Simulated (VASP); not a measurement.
A run of VASP 6.6.1:

File INCAR:

```
  PREC = Accurate
  ENCUT = 520
  EDIFF = 1E-6
  ISMEAR = 0
  SIGMA = 0.028999999999999998
  LREAL = False
  LASPH = True
  NELM = 100
  ALGO = Fast
  ISIF = 2
  LWAVE = False
  LCHARG = False
  GGA = PE
```

KPOINTS

```
Automatic mesh
0
Gamma
  9 9 5
```

File POSCAR:

```
TiSe2
1.0
    3.5360000000      0.0000000000      0.0000000000
   -1.7680000000      3.0622658278      0.0000000000
    0.0000000000      0.0000000000      6.0040000000
Se Ti
2 1
Direct
    0.6666666667      0.3333333333      0.7448000000
    0.3333333333      0.6666666667      0.2552000000
    0.0000000000      0.0000000000      0.0000000000
```

Potentials or basis: VASP PAW PBE potentials, release 64 (Se, Ti_sv).

Run with:

```sh
$ cat potpaw_PBE.64/Se/POTCAR potpaw_PBE.64/Ti_sv/POTCAR > POTCAR
$ mpirun -np 1 vasp_std > vasp.out
```

Hardware: 1 thread of Intel(R) Xeon(R) 6975P-C (Granite Rapids), with other jobs on the host.

Task: Estimate the wall time of this run.

Result: Wall time 64 s on 1 thread of Intel(R) Xeon(R) 6975P-C (Granite Rapids), with other jobs on the host, peak memory 0.21 GiB. Counts: scf iterations 31, k points 50.
